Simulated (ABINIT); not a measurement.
Runs of ABINIT 10.8.3 (patched build) on ScS. Symmetry: Fm-3m, No. 225, cubic system. The conventional cell has a = 5.166 Å, b = 5.166 Å, c = 5.166 Å, α = 90.00°, β = 90.00°, γ = 90.00°. Sc (site symmetry m-3m) is surrounded by 6 S at 2.58 Å. S (site symmetry m-3m) is surrounded by 6 Sc at 2.58 Å. 

```tsv
task	level	potentials or basis	k mesh	cutoff (eV)	fine-grid cutoff	mesh quality	gap on the mesh (eV)	pressure (GPa)
band structure	BLYP	JTH PAW PBE v2.0	9 × 9 × 9	544	1088.46 eV	not flagged	none	8.4
band structure	r2SCAN	JTH PAW PBE v2.0	9 × 9 × 9	653	1251.72 eV	not flagged	none	2.9
single point	PBEsol	JTH PAW PBE v2.0	7 × 7 × 7	544	1088.46 eV	not flagged	none	-1.1
single point	LDA	JTH PAW LDA v2.0	12 × 12 × 12	544	1088.46 eV	not flagged	none	-4.3
single point	LDA	JTH PAW LDA v2.0	5 × 5 × 5	544	1088.46 eV	coarse	none	(a)
band structure	PBEsol	JTH PAW PBE v2.0	9 × 9 × 9	544	1088.46 eV	not flagged	none	-1.1
```

Alike in all rows: no spin polarisation; cell as given; smearing fermi-dirac 0.05 eV.

Problem. Fill in the values left out.

Solution. (a) -4.1.

Caveats: some runs use coarse meshes; the PAW data sets were made with another functional, which shifts forces and pressure a little (some runs).

A gap of «none» marks a metal or a gap under the smearing width.

Runs at the PBE level aren't shown here.

Wall-clock times with 2 atoms in the input: PBEsol single point, 19 s; LDA single point (2 runs), 6.3 to 37 s each; PBEsol band structure, 62 s; BLYP band structure, 72 s; r2SCAN band structure, 6.2 min. They ran on one thread of Arm Neoverse V1 or Arm Neoverse V2. Launch command: `abinit run.abi > log 2>&1`. The times give a sense of scale, and aren't a controlled comparison. The hosts were shared with other jobs.
